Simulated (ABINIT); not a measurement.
**GaP in ABINIT: convergence with nband**

The system is GaP.

```xyz
2
Lattice="0.0000 2.7252 2.7252 2.7252 0.0000 2.7252 2.7252 2.7252 0.0000" Properties=species:S:1:pos:R:3 pbc="T T T"
Ga    0.0046    0.0437   -0.0466
P     4.0877    4.0891    4.0736
```

The cell isn't the ideal one: atoms moved at random, drawn with an rms of 0.05 Å.

| Quantity | Value |
| --- | --- |
| Program | ABINIT 10.8.3 (patched build) |
| Task | single point |
| Functional | PBEsol |
| Potentials or basis | JTH PAW PBE v2.0 |
| Cutoff | 544 eV |
| k mesh | 8 × 8 × 8 |
| Occupations | gaussian, width 0.1 eV |
| Spin | no spin polarisation |

These are the settings of the first run; the series varies nband, with any setting tied to it.

Hardware: 1 thread of Arm Neoverse V1, on a shared host.

```tsv
nband	energy less the tightest run, at zero smearing (meV/atom)	SCF cycles	CPU time (s)	peak memory (GiB)
10	0.00	11	94	0.22
11	0.00	11	100	0.23
12	0.00	11	110	0.23
13	0.00	11	120	0.24
14	0.00	11	130	0.24
17	0.00	11	160	0.25
23	0.00	11	220	0.28
```

Against the tightest run, the energy stays within 1 meV/atom from 10 on. The tightest run that finished is the yardstick and may itself not be fully converged.
